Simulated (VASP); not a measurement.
# FeNi (Tetrataenite) (P4/mmm) in VASP: further runs

Runs on FeNi (Tetrataenite). Level: PBE. Tasks: single point.

Everything below comes from runs of VASP 6.6.1. Logs are shortened: lines on timing, memory, paths and dates and some standing lists are left out, and cuts for length are marked.

### Step 1. Starting point

Symmetry: P4/mmm, No. 123, tetragonal system. Conventional cell: a = 2.533 Å, b = 2.533 Å, c = 3.582 Å, α = 90.00°, β = 90.00°, γ = 90.00°. Ni (site symmetry 4/mmm) has 8 Fe at 2.53 Å and 4 Ni at 2.53 Å as nearest neighbours. Fe (site symmetry 4/mmm) is surrounded by 8 Ni at 2.53 Å and 4 Fe at 2.53 Å.

### Step 2. Single point, PBE, collinear spin, ferromagnetic start

The input, INCAR:

```
SYSTEM = FeNi
PREC = Accurate
ENCUT = 400
EDIFF = 1E-6
ISMEAR = 0
SIGMA = 0.15
LREAL = .False.
LASPH = .True.
NELM = 100
ALGO = Normal
ISIF = 2
LWAVE = .False.
LCHARG = .False.
ISPIN = 2
MAGMOM = 1 3
LORBIT = 11
LMAXMIX = 4
GGA = PE
NBANDS = 20
ADDGRID = .False.
```

The input, KPOINTS:

```
Automatic mesh
0
Gamma
  6 6 4
  0 0 0
```

The input, POSCAR:

```
FeNi
1.0
    2.5330000000      0.0000000000      0.0000000000
    0.0000000000      2.5330000000      0.0000000000
    0.0000000000      0.0000000000      3.5820000000
Ni Fe
1 1
Direct
    0.5339710000      0.5117440000      0.5320560000
   -0.0338950000     -0.0032900000      0.0206200000
```

Potentials or basis: VASP PAW PBE potentials, release 64 (Ni, Fe).

Run with:

```bash
$ cat potpaw_PBE.64/Ni/POTCAR potpaw_PBE.64/Fe/POTCAR > POTCAR
$ mpirun -np 1 vasp_std > vasp.out
```

OUTCAR:

```text
SYSTEM = FeNi
   PREC = Accurate
   ENCUT = 400
   EDIFF = 1E-6
   ISMEAR = 0
   LREAL = .False.
   LASPH = .True.
   NELM = 100
   ISIF = 2
   ISPIN = 2
   LORBIT = 11
   GGA = PE

 Found     76 irreducible k-points:

 Following reciprocal coordinates:
            Coordinates               Weight
  0.000000  0.000000  0.000000      1.000000
  0.166667  0.000000  0.000000      2.000000
  0.000000  0.166667  0.000000      2.000000
  0.333333  0.000000  0.000000      2.000000
  0.000000  0.333333  0.000000      2.000000
  0.500000  0.000000  0.000000      1.000000
   k-points           NKPTS =     76   k-points in BZ     NKDIM =     76   number of bands    NBANDS=     20
   number of dos      NEDOS =    301   number of ions     NIONS =      2
   total plane-waves  NPLWV =   7776
   dimension x,y,z NGX =    18 NGY =   18 NGZ =   24
   dimension x,y,z NGXF=    36 NGYF=   36 NGZF=   48
   ions per type =               1   1
   NGX,Y,Z   is equivalent  to a cutoff of  11.81, 11.81, 11.14 a.u.
   NGXF,Y,Z  is equivalent  to a cutoff of  23.63, 23.63, 22.28 a.u.
 SYSTEM =  FeNi
   PREC   = accura    normal or accurate (medium, high low for compatibility)
   ISTART =      0    job   : 0-new  1-cont  2-samecut
   ICHARG =      2    charge: 1-file 2-atom 10-const
   ISPIN  =      2    spin polarized calculation?
   LNONCOLLINEAR =      F non collinear calculations
   LSORBIT =      F    spin-orbit coupling
   LASPH  =      T    aspherical Exc in radial PAW
   ENCUT  =  400.0 eV  29.40 Ry    5.42 a.u.   4.13  4.13  5.84*2*pi/ulx,y,z
   NELM   =    100;   NELMIN=  2; NELMDL= -5     # of ELM steps
   EDIFF  = 0.1E-05   stopping-criterion for ELM
[... 12 lines left out ...]
   EMIN   =  10.00;   EMAX   =-10.00  energy-range for DOS
   EFERMI =   0.00;   METHOD = LEGACY
   ISMEAR =     0;   SIGMA  =   0.15  broadening in eV -4-tet -1-fermi 0-gaus
   EFERMI_NEDOS =   21; number of points for ismear=-14 and -15
   IALGO  =     38    algorithm
[... 12 lines left out ...]
   LRPA    =     F    only Hartree local field effects (RPA)
 spin polarized calculation
 Gauss-broadening in eV      SIGMA  =   0.15
  energy-cutoff  :      400.00
  volume of cell :       22.98
 maximum number of plane-waves:       444
 NGX is ok and might be reduce to    18
   NGX =  9   NGY =  9   NGZ = 11

 number of electron      18.0000000 magnetization       3.3531021

 Free energy of the ion-electron system (eV)
  ---------------------------------------------------
  ext. energy  EPLUGINS =         0.00000000
  ---------------------------------------------------
  free energy    TOTEN  =       -13.78702826 eV

  energy without entropy =      -13.76443345  energy(sigma->0) =      -13.77573086

 E-fermi :   7.3572     XC(G=0): -12.9825

 val. band max:        7.3546523095   @ k =  -0.1667   0.5000   0.2500
 cond. band min:       7.3576542391   @ k =   0.1667   0.3333   0.5000
 fundamental gap:      0.0030019297
 Fermi energy:         7.3572157301

 spin component 1

 k-point     1 :       0.0000    0.0000    0.0000
  band No.  band energies     occupation
      1      -1.3590      1.00000
      2       2.3632      1.00000
      3       3.0360      1.00000
      4       4.7424      1.00000
      5       4.7723      1.00000
      6       4.8784      1.00000
[... 12 lines left out ...]
     19      33.9061      0.00000
     20      33.9615      0.00000

 k-point     2 :       0.1667    0.0000    0.0000
  band No.  band energies     occupation
      1      -0.6667      1.00000
      2       2.6886      1.00000
      3       3.2899      1.00000
      4       4.6467      1.00000
      5       4.8833      1.00000
      6       4.9698      1.00000
[... 12 lines left out ...]
     19      32.6794      0.00000
     20      34.0436      0.00000
[... 51 lines left out ...]
      3       3.6909      1.00000
      4       4.1106      1.00000
      5       4.6201      1.00000
      6       4.7854      1.00000
[... 12 lines left out ...]
     19      33.1507      0.00000
     20      34.3954      0.00000

 k-point     6 :       0.5000    0.0000    0.0000
  band No.  band energies     occupation
      1       2.9466      1.00000
      2       3.3440      1.00000
      3       3.8637      1.00000
      4       3.9559      1.00000
      5       4.4471      1.00000
      6       4.7001      1.00000
[... 12 lines left out ...]
     19      29.9359      0.00000
     20      31.0858      0.00000

 [... further k-points ...]

 spin component 2

 k-point     1 :       0.0000    0.0000    0.0000
  band No.  band energies     occupation
      1      -1.2496      1.00000
      2       3.5337      1.00000
      3       4.2312      1.00000
      4       6.0111      1.00000
      5       6.1212      1.00000
      6       6.4472      1.00000
[... 12 lines left out ...]
     19      34.2108      0.00000
     20      34.2344      0.00000

 k-point     2 :       0.1667    0.0000    0.0000
  band No.  band energies     occupation
      1      -0.5531      1.00000
      2       3.8909      1.00000
      3       4.4484      1.00000
      4       5.8130      1.00000
      5       6.1301      1.00000
      6       6.6535      1.00000
[... 12 lines left out ...]
     19      32.8319      0.00000
     20      34.4426      0.00000
[... 51 lines left out ...]
      3       4.7205      1.00000
      4       5.1774      1.00000
      5       6.1111      1.00000
      6       6.2045      1.00000
[... 12 lines left out ...]
     19      33.2437      0.00000
     20      34.7224      0.00000

 k-point     6 :       0.5000    0.0000    0.0000
  band No.  band energies     occupation
      1       3.4073      1.00000
      2       3.9435      1.00000
      3       4.9288      1.00000
      4       5.1418      1.00000
      5       6.0537      1.00000
      6       6.1724      1.00000
[... 12 lines left out ...]
     19      30.3805      0.00000
     20      31.2906      0.00000

 [... further k-points ...]
[... 5 lines left out ...]
  --------------------------------------------------------------------------------------
  -------------------------------------------------------------------------------------
  Total       -0.5126758     -0.3149442      0.2304278      0.0157733      0.0303973      0.1251415
  in kB      -35.7402347    -21.9557476     16.0638458      1.0996090      2.1190919      8.7240089
  external PRESSURE =     -13.8773788 kB  Pullay stress =       0.0000000 kB

 VOLUME and BASIS-vectors are now :
 -----------------------------------------------------------------------------
  energy-cutoff  :      400.00
  volume of cell :       22.98
      direct lattice vectors                 reciprocal lattice vectors
     2.533000000  0.000000000  0.000000000     0.394788788  0.000000000  0.000000000
     0.000000000  2.533000000  0.000000000     0.000000000  0.394788788  0.000000000
     0.000000000  0.000000000  3.582000000     0.000000000  0.000000000  0.279173646

 POSITION                                       TOTAL-FORCE (eV/Angst)
 -----------------------------------------------------------------------------------
      1.35255      1.29625      1.90582        -0.679096     -0.161486     -0.356643
      2.44714      2.52467      0.07386         0.679096      0.161486      0.356643
 -----------------------------------------------------------------------------------
    total drift:                                0.000500      0.000356     -0.000059

  FREE ENERGIE OF THE ION-ELECTRON SYSTEM (eV)
  ---------------------------------------------------
  free  energy   TOTEN  =       -13.7870282621 eV

  energy  without entropy=      -13.7644334534  energy(sigma->0) =      -13.77573086

 total charge

# of ion       s       p       d       tot
------------------------------------------
    1        0.511   0.517   8.305   9.333
    2        0.470   0.492   6.176   7.138
--------------------------------------------------
tot          0.981   1.009  14.482  16.471

 magnetization (x)

# of ion       s       p       d       tot
------------------------------------------
    1       -0.029  -0.055   0.747   0.663
    2        0.002  -0.016   2.708   2.694
--------------------------------------------------
tot         -0.026  -0.072   3.455   3.357
```

OSZICAR:

```text
N       E                     dE             d eps       ncg     rms          rms(c)
DAV:   1     0.768859425029E+02    0.76886E+02   -0.67278E+03  6520   0.994E+02
DAV:   2    -0.119126351500E+02   -0.88799E+02   -0.80101E+02  6180   0.199E+02
DAV:   3    -0.157247245250E+02   -0.38121E+01   -0.36754E+01  6828   0.507E+01
DAV:   4    -0.157639438175E+02   -0.39219E-01   -0.39199E-01  6924   0.475E+00
DAV:   5    -0.157648955491E+02   -0.95173E-03   -0.95170E-03  6844   0.721E-01    0.147E+01
DAV:   6    -0.142550654790E+02    0.15098E+01   -0.78875E+00  6772   0.573E+01    0.998E+00
DAV:   7    -0.144170501200E+02   -0.16198E+00   -0.33926E+00  7584   0.440E+01    0.124E+01
DAV:   8    -0.138214083415E+02    0.59564E+00   -0.17690E+00  7836   0.321E+01    0.430E+00
DAV:   9    -0.137985112014E+02    0.22897E-01   -0.73638E-02  9144   0.529E+00    0.187E+00
DAV:  10    -0.137867131447E+02    0.11798E-01   -0.94562E-03  9868   0.211E+00    0.608E-01
DAV:  11    -0.137870545795E+02   -0.34143E-03   -0.14710E-03  8636   0.477E-01    0.200E-01
DAV:  12    -0.137870447037E+02    0.98757E-05   -0.21425E-04  8480   0.259E-01    0.994E-02
DAV:  13    -0.137870266181E+02    0.18086E-04   -0.47477E-05  9500   0.163E-01    0.351E-02
DAV:  14    -0.137870276815E+02   -0.10634E-05   -0.63563E-06  8136   0.424E-02    0.126E-02
DAV:  15    -0.137870282621E+02   -0.58060E-06   -0.12207E-06  4128   0.254E-02
   1 F= -.13787028E+02 E0= -.13775731E+02  d E =-.225948E-01  mag=     3.3535
```

stdout:

```text
POSCAR found type information on POSCAR NiFe
 POSCAR found :  2 types and       2 ions
 scaLAPACK will be used
 LDA part: xc-table for (Slater+PW92), standard interpolation
 POSCAR, INCAR and KPOINTS ok, starting setup
 FFT: planning ... GRIDC
 FFT: planning ... GRID_SOFT
 FFT: planning ... GRID
 WAVECAR not read
 entering main loop
```

It took 22 s on 1 thread of Intel Xeon 6975P-C (Granite Rapids), shared host; peak memory 0.16 GiB.

These settings aren't checked as converged: the numbers below hold their error.

What came out:

```yaml
Free_energy: -13.7870 eV
Pressure: -1.4 GPa
Largest_force: 0.784 eV/Å
Band_gap_on_the_k_mesh: none (metal or under the smearing width)
Net_moment: 3.35 μB per cell
Site_moments: Ni +0.66; Fe +2.69 μB
Valence_electrons_inside_the_program's_atomic_spheres: Ni 9.33; Fe 7.14
```

Caveat: the k mesh is coarse (spacing up to 0.44 Å⁻¹), so the values aren't converged.

### Step 3. Single point, PBE, collinear spin, ferromagnetic start

INCAR, as its differences from that of step 2:

```diff
@@ -2,3 +2,3 @@
 PREC = Accurate
-ENCUT = 400
+ENCUT = 650
 EDIFF = 1E-6
```

The input, KPOINTS:

```
Automatic mesh
0
Gamma
  5 5 3
  0 0 0
```

The input, POSCAR:

```
FeNi
1.0
    2.5330000000      0.0000000000      0.0000000000
    0.0000000000      2.5330000000      0.0000000000
    0.0000000000      0.0000000000      3.5820000000
Ni Fe
1 1
Direct
    0.5000000000      0.5000000000      0.5000000000
    0.0000000000      0.0000000000      0.0000000000
```

Potentials or basis: VASP PAW PBE potentials, release 64 (Ni, Fe).

Run with:

```bash
$ cat potpaw_PBE.64/Ni/POTCAR potpaw_PBE.64/Fe/POTCAR > POTCAR
$ mpirun -np 1 vasp_std > vasp.out
```

It took 8.7 s on 1 thread of Intel Xeon 6975P-C (Granite Rapids), shared host; peak memory 0.16 GiB.

The run converged, but some of its settings lie outside the range that counts as converged, so its numbers aren't taken as properties of the crystal.

Results:

```yaml
Free_energy: -13.8452 eV
Pressure: -2.3 GPa
Band_gap_on_the_k_mesh: none (metal or under the smearing width)
Net_moment: 3.31 μB per cell
Site_moments: Ni +0.64; Fe +2.68 μB
Valence_electrons_inside_the_program's_atomic_spheres: Ni 9.33; Fe 7.13
```

Caveat: the k mesh is coarse (spacing up to 0.58 Å⁻¹), so the values aren't converged.

### Step 4. The reference run

An earlier run on the cell as given: functional PBE; potentials or basis VASP PAW PBE potentials, release 64 (Ni, Fe); cutoff 520 eV; k mesh 10 × 10 × 8; occupations fermi-dirac, width 0.05 eV; collinear spin, ferromagnetic start; starting moments [1.0, 3.0] μB.

- Pressure: -2.6 GPa
- Band gap on the k mesh: none (metal or under the smearing width)
- Net moment: 3.31 μB per cell
- Site moments: Ni +0.64; Fe +2.69 μB
- Valence electrons inside the program's atomic spheres: Ni 9.32; Fe 7.12
